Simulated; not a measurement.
A run of the program is set up as follows.

The input input.yaml:

```yaml
crystal:
  lattice:
    - [0.0, 2.2535006075, 2.2535006075]
    - [2.2535006075, 0.0, 2.2535006075]
    - [2.2535006075, 2.2535006075, 0.0]
  atoms:
    - { symbol: Ga, position: [0.0, 0.0, 0.0] }
    - { symbol: "N", position: [0.25, 0.25, 0.25] }
hamiltonian:
  xc: pbe
  pseudopotentials: { kind: paw }
kpoints:
  mp_grid: { grid: [10, 10, 10] }
scf:
  occupations: { method: gaussian, width: 0.027 }
output:
  forces: true
  stress: true
  eigenvalues: true
  write_density: true
  write_potential: true
  elf: true
  volumetric_format: npy
```

Potentials or basis: built-in PAW.

Run with:

```console
$ dft run input.yaml --threads 2 --pin off --max-ram 5632MiB --backend cpu --events-out ev --progress --plain --runs-dir out
```

Task: Predict the band gap on the k mesh.

Result: 1.72 eV, direct.

Task: Predict the pressure.

Result: 5.0 GPa.

Caveat: the pressure holds a Pulay correction of +0.5 GPa for the finite cutoff.

**Experimental background.**

A printed reference work, textbook reports, for a bulk crystal of GaN at 0 K: band gap 3.299 eV (direct).

Against the measured gap of GaN, 3.299 eV (direct; 0 K; a printed reference work, textbook), the calculated 1.72 eV is off by -1.58 eV. Spin-orbit coupling on Ga is left out. The value is that of PBE, without temperature or zero-point motion. Semilocal functionals fall short of measured gaps as a rule. The cell is a database's relaxed one, not the measured one, which moves gaps too.

Timing: the PBE single point behind this (2 atoms in its input) took 2.1 s of wall time on 2 threads of Intel Xeon at 2.5 GHz (Skylake/Cascade Lake), with a peak memory of 0.32 GiB. The host was shared, so the time is rough. The program was a development build.
